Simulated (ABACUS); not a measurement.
The system is CuI (Marshite).

```
CELL_PARAMETERS angstrom
-3.03150 0.00000 3.03150
0.00000 3.03150 3.03150
-3.03150 3.03150 0.00000
ATOMIC_POSITIONS crystal
I 0.00000 0.00000 0.00000
Cu 0.25000 0.25000 0.25000
```

Base run:

```yaml
Program: ABACUS 3.10.1
Functional: HCTH407
Potentials_or_basis: PseudoDojo NC SR 0.5 PBE standard
Cutoff: 1252 eV
Density_cutoff: 5007 eV
Basis: plane waves
k_mesh: 6 × 6 × 6
Occupations: fermi-dirac, width 0.05 eV
Spin: no spin polarisation
```

Its results: band gap on the k mesh 1.66 eV, direct.

The run is repeated on the same cell with these changes: functional from HCTH407 to WC; potentials or basis from PseudoDojo NC SR 0.5 PBE standard to SPMS ONCV 1.0 PBE. What comes out?

Band gap on the k mesh 0.92 eV, direct.

Caveats: spin-orbit coupling is left out, which moves the levels of the heavy elements.

Wall-clock times with 2 atoms in the input: HCTH407 band structure, 11 s; WC band structure, 18 s. They ran on 4 MPI ranks of Intel Xeon Platinum 8488C (Sapphire Rapids). Each time covers all that its run computed. The hosts were shared with other jobs.
